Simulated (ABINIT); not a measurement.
# CeZn (Pm-3m) in ABINIT: reference runs

Aim: a first look at CeZn with PBE, on the cell as given.

Program: ABINIT 10.8.3 (patched build). These are calculated values, not measurements. Logs are shortened: lines on timing, memory, paths and dates and some standing lists are left out, and cuts for length are marked. The log counts tension as positive stress, the text compression.

## 1. The structure

The structure is cubic, space group Pm-3m (No. 221). The conventional cell has a = 3.700 Å, b = 3.700 Å, c = 3.700 Å, α = 90.00°, β = 90.00°, γ = 90.00°. Around Ce (site symmetry m-3m) lie 8 Zn at 3.20 Å. Zn (site symmetry m-3m) has 8 Ce at 3.20 Å as nearest neighbours.

## 2. Single point, PBE, collinear spin, ferromagnetic start

Contents of run.abi:

```
# Pseudopotentials
pp_dirpath "./"
pseudos "Ce.GGA_PBE-JTH.xml, Zn.GGA_PBE-JTH.xml"

# Structure
acell 6.9919866611 6.9919866611 6.9919866611
rprim
     1.0000000000     0.0000000000     0.0000000000
     0.0000000000     1.0000000000     0.0000000000
     0.0000000000     0.0000000000     1.0000000000
ntypat 2
znucl 58 30
natom 2
typat 1 2
xred
     0.5000000000     0.5000000000     0.5000000000
     0.0000000000     0.0000000000     0.0000000000

# Plane-wave basis
ecut 22.0
pawecutdg 44.0

# k points
kptopt 1
ngkpt 7 7 7
nshiftk 1
shiftk 0.0 0.0 0.0

# Exchange and correlation
ixc 11

# Bands and occupations
nband 20
occopt 3
tsmear 0.05 eV

# Spin
nsppol 2
spinat
     0.0000000000     0.0000000000     1.0000000000
     0.0000000000     0.0000000000     0.0000000000

# SCF cycle
nstep 100
tolvrs 1.0e-9

# Output
iomode 3
prtwf 0
prtden 0
prteig 0
prtebands 0
```

Potentials or basis: JTH PAW PBE v2.0.

The run is started by

```
$ abinit run.abi > log 2>&1
```

run.abo:

```text
.Version 10.8.3 of ABINIT
 Symmetries : space group Pm -3 m (#221); Bravais cP (primitive cubic)
================================================================================
 Values of the parameters that define the memory need of the present run
     intxc =       0    ionmov =       0      iscf =      17    lmnmax =      32
     lnmax =       8     mgfft =      30  mpssoang =       4    mqgrid =    3001
     natom =       2  nloc_mem =       2    nspden =       2   nspinor =       1
    nsppol =       2      nsym =      48    n1xccc =       1    ntypat =       2
    occopt =       3   xclevel =       2
       mpw =        1707          nfft =       27000          nkpt =          20
 PAW method is used; the additional fine FFT grid is defined by:
   mgfftf=        45    nfftf =     91125
================================================================================
================================================================================

--------------------------------------------------------------------------------
------------- Echo of variables that govern the present computation ------------
--------------------------------------------------------------------------------
 -outvars: echo values of preprocessed input variables --------
            acell      6.9919866611E+00  6.9919866611E+00  6.9919866611E+00 Bohr
              amu      1.40115000E+02  6.53900000E+01
             ecut      2.20000000E+01 Hartree
              ixc          11
         kptrlatt        7    0    0      0    7    0      0    0    7
          kptrlen      4.89439066E+01
            natom           2
            nband          20
            ngfft          30      30      30
          ngfftdg          45      45      45
             nkpt          20
           nspden           2
           nsppol           2
            nstep         100
             nsym          48
           ntypat           2
           occopt           3
        pawecutdg      4.40000000E+01 Hartree
         pawxcdev           0
           prtden           0
        prtebands           0
           prteig           0
            prtwf           0
          spgroup         221
           spinat      0.0000000000E+00  0.0000000000E+00  1.0000000000E+00
                       0.0000000000E+00  0.0000000000E+00  0.0000000000E+00
           tolvrs      1.00000000E-09
           tsmear      1.83746611E-03 Hartree
            typat      1  2
           useylm           1
           xangst      1.8499999987E+00  1.8499999987E+00  1.8499999987E+00
                       0.0000000000E+00  0.0000000000E+00  0.0000000000E+00
            xcart      3.4959933306E+00  3.4959933306E+00  3.4959933306E+00
                       0.0000000000E+00  0.0000000000E+00  0.0000000000E+00
             xred      5.0000000000E-01  5.0000000000E-01  5.0000000000E-01
                       0.0000000000E+00  0.0000000000E+00  0.0000000000E+00
            znucl       58.00000   30.00000

================================================================================

 chkinp: Checking input parameters for consistency.

================================================================================
== DATASET  1 ==================================================================

--- !DatasetInfo
iteration_state: {dtset: 1, }
dimensions: {natom: 2, nkpt: 20, mband: 20, nsppol: 2, nspinor: 1, nspden: 2, mpw: 1707, }
cutoff_energies: {ecut:  22.0, pawecutdg:  44.0, }
electrons: {nelect:   2.40000000E+01, charge:   0.00000000E+00, occopt:   3.00000000E+00, tsmear:   1.83746611E-03, }
meta: {optdriver: 0, ionmov: 0, optcell: 0, iscf: 17, paral_kgb: 0, }
...

 Exchange-correlation functional for the present dataset will be:
  GGA: Perdew-Burke-Ernzerhof functional - ixc=11
  J.P.Perdew, K.Burke, M.Ernzerhof, PRL 77, 3865 (1996)

 Real(R)+Recip(G) space primitive vectors, cartesian coordinates (Bohr,Bohr^-1):
 R(1)=  6.9919867  0.0000000  0.0000000  G(1)=  0.1430209  0.0000000  0.0000000
 R(2)=  0.0000000  6.9919867  0.0000000  G(2)=  0.0000000  0.1430209  0.0000000
 R(3)=  0.0000000  0.0000000  6.9919867  G(3)=  0.0000000  0.0000000  0.1430209
 Unit cell volume ucvol=  3.4182339E+02 bohr^3
 Angles (23,13,12)=  9.00000000E+01  9.00000000E+01  9.00000000E+01 degrees

 Coarse grid specifications (used for wave-functions):

 getcut: wavevector=  0.0000  0.0000  0.0000  ngfft=  30  30  30
         ecut(hartree)=     22.000   => boxcut(ratio)=   2.03210

 Fine grid specifications (used for densities):

 getcut: wavevector=  0.0000  0.0000  0.0000  ngfft=  45  45  45
         ecut(hartree)=     44.000   => boxcut(ratio)=   2.10747

--- Pseudopotential description ------------------------------------------------
- pspini: atom type   1  psp file is ./Ce.GGA_PBE-JTH.xml
 Pseudopotential format is: paw10
 basis_size (lnmax)=  8 (lmn_size= 32), orbitals=   0   0   1   1   2   2   3   3
 Spheres core radius: rc_sph= 2.50512432
 Shapefunction is SIN type: shapef(r)=[sin(pi*r/rshp)/(pi*r/rshp)]**2
 Radius for shape functions =  2.20460234
 Compensation charge density is not taken into account in XC energy/potential

- pspini: atom type   2  psp file is ./Zn.GGA_PBE-JTH.xml
 Pseudopotential format is: paw10
 basis_size (lnmax)=  6 (lmn_size= 18), orbitals=   0   0   1   1   2   2
 Spheres core radius: rc_sph= 2.30769763
 Shapefunction is SIN type: shapef(r)=[sin(pi*r/rshp)/(pi*r/rshp)]**2
 Radius for shape functions =  1.80965103
 Compensation charge density is not taken into account in XC energy/potential

   8.65837856E+02                                ecore*ucvol(ha*bohr**3)
--------------------------------------------------------------------------------

================================================================================

--- !BeginCycle
iteration_state: {dtset: 1, }
solver: {iscf: 17, nstep: 100, nline: 4, wfoptalg: 10, }
tolerances: {tolvrs: 1.00E-09, }
...

     iter   Etot(hartree)      deltaE(h)  residm     nres2   difmagsph maxmagsph
 ETOT  1  -101.02676189144    -1.010E+02 1.083E+01 8.112E+01 9.486E-01 9.486E-01
 ETOT  2  -104.53310210764    -3.506E+00 7.902E+00 1.718E+02 9.084E-01 4.025E-02
 ETOT  3  -104.00712241556     5.260E-01 1.715E+00 7.796E+01 4.233E-02 3.168E-02
 ETOT  4  -103.87930587680     1.278E-01 1.015E+00 4.993E+01 4.047E-02 3.894E-02
 ETOT  5  -103.59025433941     2.891E-01 5.677E-01 7.961E-01 2.623E-01 3.013E-01
 ETOT  6  -103.62947342918    -3.922E-02 5.638E-01 9.838E+00 2.222E-01 7.908E-02
 ETOT  7  -103.60949610470     1.998E-02 1.507E-01 1.476E+00 4.556E-01 5.347E-01
 ETOT  8  -103.61752569707    -8.030E-03 1.519E-01 1.042E+01 3.709E-01 9.056E-01
 ETOT  9  -103.66493864272    -4.741E-02 1.267E-01 9.191E+01 1.133E+00 2.039E+00
 ETOT 10  -103.66963535314    -4.697E-03 6.253E-02 9.762E+01 3.752E-02 2.076E+00
[... 29 lines left out ...]
 ETOT 40  -103.61352984585    -1.085E-07 3.766E-04 1.365E-05 1.227E-03 6.976E-04
 ETOT 41  -103.61352986040    -1.455E-08 3.389E-04 5.570E-06 2.054E-04 4.922E-04
 ETOT 42  -103.61352986266    -2.260E-09 1.228E-04 3.630E-06 3.027E-04 1.895E-04
 ETOT 43  -103.61352986603    -3.374E-09 3.237E-04 5.191E-06 4.229E-04 6.124E-04
 ETOT 44  -103.61352986261     3.425E-09 1.137E-04 3.657E-07 7.372E-05 5.387E-04
 ETOT 45  -103.61352986716    -4.554E-09 2.387E-04 9.342E-08 2.955E-04 2.432E-04
 ETOT 46  -103.61352986751    -3.524E-10 9.151E-05 7.544E-08 7.781E-05 1.654E-04
 ETOT 47  -103.61352986764    -1.282E-10 1.712E-04 2.858E-09 1.546E-04 1.078E-05
 ETOT 48  -103.61352986779    -1.487E-10 8.035E-05 1.164E-09 3.014E-05 1.936E-05
 ETOT 49  -103.61352986787    -7.606E-11 1.227E-04 8.201E-10 1.689E-05 2.472E-06

 At SCF step   49       nres2   =  8.20E-10 < tolvrs=  1.00E-09 =>converged.

 Cartesian components of stress tensor (hartree/bohr^3)
  sigma(1 1)=  9.67701180E-05  sigma(3 2)=  0.00000000E+00
  sigma(2 2)=  9.67701180E-05  sigma(3 1)=  0.00000000E+00
  sigma(3 3)=  9.67701180E-05  sigma(2 1)=  0.00000000E+00

--- !ResultsGS
iteration_state: {dtset: 1, }
comment   : Summary of ground state results
lattice_vectors:
- [  6.9919867,   0.0000000,   0.0000000, ]
- [  0.0000000,   6.9919867,   0.0000000, ]
- [  0.0000000,   0.0000000,   6.9919867, ]
lattice_lengths: [   6.99199,    6.99199,    6.99199, ]
lattice_angles: [ 90.000,  90.000,  90.000, ] # degrees, (23, 13, 12)
lattice_volume:   3.4182339E+02
convergence: {deltae: -7.606E-11, res2:  8.201E-10, residm:  1.227E-04, diffor: null, }
etotal    :  -1.03613530E+02
entropy   :   0.00000000E+00
fermie    :   3.22400895E-01
cartesian_stress_tensor: # hartree/bohr^3
- [  9.67701180E-05,   0.00000000E+00,   0.00000000E+00, ]
- [  0.00000000E+00,   9.67701180E-05,   0.00000000E+00, ]
- [  0.00000000E+00,   0.00000000E+00,   9.67701180E-05, ]
pressure_GPa:  -2.8471E+00
xred      :
- [  5.0000E-01,   5.0000E-01,   5.0000E-01, Ce]
- [  0.0000E+00,   0.0000E+00,   0.0000E+00, Zn]
cartesian_forces: # hartree/bohr
- [ -0.00000000E+00,  -0.00000000E+00,  -0.00000000E+00, ]
- [ -0.00000000E+00,  -0.00000000E+00,  -0.00000000E+00, ]
force_length_stats: {min:   0.00000000E+00, max:   0.00000000E+00, mean:   0.00000000E+00, }
...

 Integrated electronic and magnetization densities in atomic spheres:
 ------------------------------------------------------------------------------------------------------------
 Radius=ratsph(iatom), smearing ratsm=  0.0000. Diff(up-dn)=approximate z local magnetic moment.
    Atom    Radius    up_density   dn_density  Total(up+dn)  Diff(up-dn)
    1 Ce   2.50512     4.488664     4.488666      8.977330    -0.000002
    2 Zn   2.30770     5.362613     5.362613     10.725226     0.000000
 ------------------------------------------------------------------------------------------------------------
  Sum:                 9.851277     9.851280     19.702557    -0.000002
 Total magnetization (from the atomic spheres):               -0.000002
 Total magnetization (exact up - dn):                         -0.000004

================================================================================

 ----iterations are completed or convergence reached----

 Mean square residual over all n,k,spin=   25.606E-08; max=  12.269E-05
 reduced coordinates (array xred) for    2 atoms
       0.500000000000      0.500000000000      0.500000000000
       0.000000000000      0.000000000000      0.000000000000
 rms dE/dt=  0.0000E+00; max dE/dt=  0.0000E+00; dE/dt below (all hartree)
    1       0.000000000000      0.000000000000      0.000000000000
    2       0.000000000000      0.000000000000      0.000000000000

 cartesian coordinates (angstrom) at end:
    1      1.84999999874088     1.84999999874088     1.84999999874088
    2      0.00000000000000     0.00000000000000     0.00000000000000

 cartesian forces (hartree/bohr) at end:
    1     -0.00000000000000    -0.00000000000000    -0.00000000000000
    2     -0.00000000000000    -0.00000000000000    -0.00000000000000
 frms,max,avg= 0.0000000E+00 0.0000000E+00   0.000E+00  0.000E+00  0.000E+00 h/b

 cartesian forces (eV/Angstrom) at end:
    1     -0.00000000000000    -0.00000000000000    -0.00000000000000
    2     -0.00000000000000    -0.00000000000000    -0.00000000000000
 frms,max,avg= 0.0000000E+00 0.0000000E+00   0.000E+00  0.000E+00  0.000E+00 e/A
 length scales=  6.991986661100  6.991986661100  6.991986661100 bohr
              =  3.699999997482  3.699999997482  3.699999997482 angstroms
 Fermi (or HOMO) energy (hartree) =   0.32240   Average Vxc (hartree)=  -0.37146
 Magnetization (Bohr magneton)=  3.65989279E-06
 Total spin up =  1.19999982E+01   Total spin down =  1.20000018E+01
 Eigenvalues (hartree) for nkpt=  20  k points, SPIN UP:
 kpt#   1, nband= 20, wtk=  0.00292, kpt=  0.0000  0.0000  0.0000 (reduced coord)
  -0.95664   -0.31151   -0.31151   -0.31151    0.06918    0.06918    0.07494    0.07494
   0.07494    0.09737    0.30848    0.30848    0.33164    0.33164    0.33164    0.33171
   0.33171    0.33171    0.34023    0.48975
      occupation numbers for kpt#   1
   1.00000    1.00000    1.00000    1.00000    1.00000    1.00000    1.00000    1.00000
   1.00000    1.00000    0.99949    0.99949    0.00651    0.00651    0.00651    0.00627
   0.00627    0.00627    0.00006    0.00000
 prteigrs : prtvol=0 or 1, do not print more k-points.

 Eigenvalues (hartree) for nkpt=  20  k points, SPIN DOWN:
 kpt#   1, nband= 20, wtk=  0.00292, kpt=  0.0000  0.0000  0.0000 (reduced coord)
  -0.95664   -0.31151   -0.31151   -0.31151    0.06918    0.06918    0.07494    0.07494
   0.07494    0.09737    0.30848    0.30848    0.33164    0.33164    0.33164    0.33171
   0.33171    0.33171    0.34023    0.48975
      occupation numbers for kpt#   1
   1.00000    1.00000    1.00000    1.00000    1.00000    1.00000    1.00000    1.00000
   1.00000    1.00000    0.99949    0.99949    0.00651    0.00651    0.00651    0.00627
   0.00627    0.00627    0.00006    0.00000
 prteigrs : prtvol=0 or 1, do not print more k-points.

--- !EnergyTerms
iteration_state     : {dtset: 1, }
comment             : Components of total free energy in Hartree
kinetic             :  1.62297539992655E+01
hartree             :  2.24785921635729E+01
xc                  : -7.95123460717792E+00
Ewald energy        : -7.49500309611297E+01
psp_core            :  2.53299770685558E+00
local_psp           : -8.65414228662006E+01
PAW spherical_terms :  2.45896649306082E+01
internal            : -1.03611679634206E+02
'-kT*entropy'       : -1.84746763023270E-03
total_energy        : -1.03613527101836E+02
total_energy_eV     : -2.81946770627649E+03
...

--- !EnergyTermsDC
iteration_state     : {dtset: 1, }
comment             : '"Double-counting" decomposition of free energy'
band_energy         : -1.56767264881469E+00
Ewald energy        : -7.49500309611297E+01
psp_core            :  2.53299770685558E+00
xc_dc               : -2.09224398655108E+01
PAW spherical_terms : -8.70453663163779E+00
internal            : -1.03611682400237E+02
'-kT*entropy'       : -1.84746763023270E-03
total_energy_dc     : -1.03613529867868E+02
total_energy_dc_eV  : -2.81946778154404E+03
...

--- !EnergyTermsWithPAWCore
iteration_state     : {dtset: 1, }
comment             : 'Components of total free energy, including PAW core contributions'
Total energy        : -1.06567451683639E+04
Total energy DC     : -1.06567451711299E+04
Total energy (eV)   : -2.89984808901342E+05
Total energy DC (eV): -2.89984808976609E+05
...

 Cartesian components of stress tensor (hartree/bohr^3)
  sigma(1 1)=  9.67701180E-05  sigma(3 2)=  0.00000000E+00
  sigma(2 2)=  9.67701180E-05  sigma(3 1)=  0.00000000E+00
  sigma(3 3)=  9.67701180E-05  sigma(2 1)=  0.00000000E+00

-Cartesian components of stress tensor (GPa)         [Pressure= -2.8471E+00 GPa]
- sigma(1 1)=  2.84707517E+00  sigma(3 2)=  0.00000000E+00
- sigma(2 2)=  2.84707517E+00  sigma(3 1)=  0.00000000E+00
- sigma(3 3)=  2.84707517E+00  sigma(2 1)=  0.00000000E+00

== END DATASET(S) ==============================================================
================================================================================

 -outvars: echo values of variables after computation  --------
            acell      6.9919866611E+00  6.9919866611E+00  6.9919866611E+00 Bohr
           etotal     -1.0361352987E+02
            fcart     -0.0000000000E+00 -0.0000000000E+00 -0.0000000000E+00
                      -0.0000000000E+00 -0.0000000000E+00 -0.0000000000E+00
           strten      9.6770118045E-05  9.6770118045E-05  9.6770118045E-05
                       0.0000000000E+00  0.0000000000E+00  0.0000000000E+00
           xangst      1.8499999987E+00  1.8499999987E+00  1.8499999987E+00
                       0.0000000000E+00  0.0000000000E+00  0.0000000000E+00
             xred      5.0000000000E-01  5.0000000000E-01  5.0000000000E-01
                       0.0000000000E+00  0.0000000000E+00  0.0000000000E+00
 Calculation completed.
```

It took 2.9 min on 1 thread of Arm Neoverse V1, shared host; peak memory 0.18 GiB.

Results:

```yaml
Free_energy: -2819.4678 eV
Pressure: -2.8 GPa
Band_gap_on_the_k_mesh: none (metal or under the smearing width)
Net_moment: 0.00 μB per cell
Valence_electrons_inside_the_program's_atomic_spheres: Ce 8.98; Zn 10.73
```

Levels at points of the mesh, in eV from the Fermi level:
Spin up:
| k point | band 9 | band 10 | band 11 | band 12 | band 13 | band 14 | band 15 | band 16 |
| --- | --- | --- | --- | --- | --- | --- | --- | --- |
| (0.00, 0.00, 0.00) | -6.73 | -6.12 | -0.38 | -0.38 | 0.25 | 0.25 | 0.25 | 0.25 |
Spin down:
```
           k point  band 8  band 9  band 10  band 11  band 12  band 13  band 14  band 15  band 16  band 17
(0.00, 0.00, 0.00)   -6.73   -6.73    -6.12    -0.38    -0.38     0.25     0.25     0.25     0.25     0.25
```

Caveat: the magnetic or orbital state may not be the lowest; small starting moments can end in a higher magnetic state in this program; spin-orbit coupling is left out, which moves the levels of the heavy elements; without U or exact exchange the f levels are misplaced, which can close gaps and shift moments and volumes.
